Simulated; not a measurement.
**Several inputs for MgTeH₁₂O₉**

Cell: a Materials Project structure (computed, not necessarily an observed phase).

Space group R3:H (No. 146); a = 9.0475, c = 9.0344 Å, γ = 120.00°.

| site | Wyckoff | site symmetry | x | y | z |
| --- | --- | --- | --- | --- | --- |
| Mg | 3a | 3. | 0.0000 | 0.0000 | 0.9935 |
| Te | 3a | 3. | 0.0000 | 0.0000 | 0.4617 |
| H3 | 9b | 1 | 0.6432 | 0.7161 | 0.5425 |
| H6 | 9b | 1 | 0.1851 | 0.0220 | 0.7420 |
| H9 | 9b | 1 | 0.3735 | 0.2363 | 0.4991 |
| H12 | 9b | 1 | 0.4767 | 0.4430 | 0.4858 |
| O15 | 9b | 1 | 0.5180 | 0.6581 | 0.5169 |
| O18 | 9b | 1 | 0.4788 | 0.3379 | 0.4583 |
| O21 | 9b | 1 | 0.2052 | 0.0585 | 0.5643 |

One atom of each set is listed; the run and its k-mesh use a cell of 23 atoms with edges of 6.03, 6.03, 6.03 Å.

Reference run. All values are calculated (DFT, PBE, plane waves and PAW, scalar-relativistic, 420 eV cutoff, Γ-centred 4×4×4 k-points, Fermi–Dirac smearing 0.02 eV), not measured.

It gives V_zz (10²¹ V/m²) Te -41.4 (η 0.00), O18 -13.47 (η 0.72), H12 3.19 (η 0.13), among others. Each of these runs changes the input as listed (caps on SCF iterations aside):

A. hamiltonian.pseudopotentials: {kind: paw} → {kind: nc, accuracy: standard}; scf.eigensolver.kind: not typed → davidson; basis.precision: not typed → f64; basis.ecutwfc: not typed → 600 eV
B. hamiltonian.xc: pbe → lda

Task: How does each run end, and how far do the gradients move?

Result: 

```
run   Te V_zz (η)   O18 V_zz (η)  H12 V_zz (η)  largest change of a gradient tensor, all atoms                                                                                                                                                                               note
  A             –              –             –                                               –  refused: output.efg without hamiltonian.pseudopotentials.kind: paw|paw_fr|all_electron or hamiltonian.pseudopotentials.kind: all_electron — the all-electron EFG reconstruction …
  B  -40.3 (0.00)  -12.55 (0.72)   3.24 (0.12)                                            1.12                                                                                                                                                                          converged
```

Run B moves a gradient tensor by up to 1.12, on Te (V_zz from -41.4 to -40.3); against its own size the tensor moves most on O15 among sites above 0.3 (by 0.82, V_zz from -11.04 to -10.22).

On the reference run: Without spin–orbit coupling the gradients at and beside Te can be off by some per cent, at some sites by more. The lattice is static: at room temperature water may turn and average the couplings of its hydrogen.
